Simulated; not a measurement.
# Relaxing MgCu2

Method: DFT PBE, scalar-relativistic, plane waves, PAW. Settings: 420 eV cutoff, 10×10×10 k-mesh, Gaussian smearing of 0.10 eV, no spin polarisation.

What was changed: biaxial strain in the a-b plane, c and atoms relaxed: +1.0 %.

Command:

```bash
dft run input.yaml --threads 1 --pin off --max-ram 2560MiB --backend cpu --events-out ev --progress --plain --runs-dir out
```

Input:

```yaml
crystal:
  lattice:
    - [0.0, 3.5570412489, 3.5570412489]
    - [3.5570412489, 0.0, 3.5570412489]
    - [3.5194751367, 3.5194751367, 0.0375661122]
  atoms:
    - { symbol: Mg, position: [0.0, 0.0, 0.0] }
    - { symbol: Mg, position: [0.25, 0.25, 0.25] }
    - { symbol: Cu, position: [0.625, 0.625, 0.625] }
    - { symbol: Cu, position: [0.125, 0.625, 0.625] }
    - { symbol: Cu, position: [0.625, 0.625, 0.125] }
    - { symbol: Cu, position: [0.625, 0.125, 0.625] }
basis:
  ecutwfc: 420
kpoints:
  mp_grid: { grid: [10, 10, 10] }
hamiltonian:
  xc: pbe
scf:
  occupations: { method: gaussian, width: 0.1 }
output:
  forces: true
  stress: true
  eigenvalues: true
relax:
  adjacent_minimum: "off"
  f_tol: 0.008
  max_steps: 40
  cell: { stress_tol: 0.015, fix: [a, b, gamma] }
```

F is the free energy. Steps run on the plane waves of an earlier cell, but the last one, and at times one on the way, on a freshly chosen basis, so a repeated geometry can differ a little in energy. The held parts of the cell keep their stress, so P needn't end at zero.

Steps:

```csv
step,F − F(1) (eV),largest force component (eV/Å),V (Å³/atom),P (GPa)
1,0.0000,0.014,14.764,-1.23
2,-0.0002,0.003,14.757,-1.18
3,-0.0002,0.000,14.744,-1.11
4,-0.0002,0.000,14.744,-1.11
```

Relaxed structure:

```xyz
6
Lattice="0.0000 3.5570 3.5570 3.5570 0.0000 3.5570 3.5163 3.5163 0.0407" Properties=species:S:1:pos:R:3 pbc="T T T"
Mg    0.0032    0.0032   -0.0032
Mg    1.7652    1.7652    1.7919
Cu    4.4208    4.4208    4.4718
Cu    4.4208    2.6423    2.6932
Cu    2.6627    2.6627    4.4514
Cu    2.6423    4.4208    2.6932
```

The structure is trigonal, space group R-3m (No. 166). Conventional cell: a = 5.030 Å, b = 5.030 Å, c = 12.110 Å, α = 90.00°, β = 90.00°, γ = 120.00°. Around Mg (site symmetry 3m) lie 12 Cu at 2.91 to 2.95 Å and 4 Mg at 3.04 to 3.07 Å. Around Cu (site symmetry 2/m) lie 6 Cu at 2.49 to 2.52 Å. Around Cu (site symmetry -3m) lie 6 Cu at 2.49 Å.

The run converged. It took 64 s on 1 thread of Intel(R) Xeon(R) 6975P-C (Granite Rapids), on a shared host, peak memory 0.7 GiB.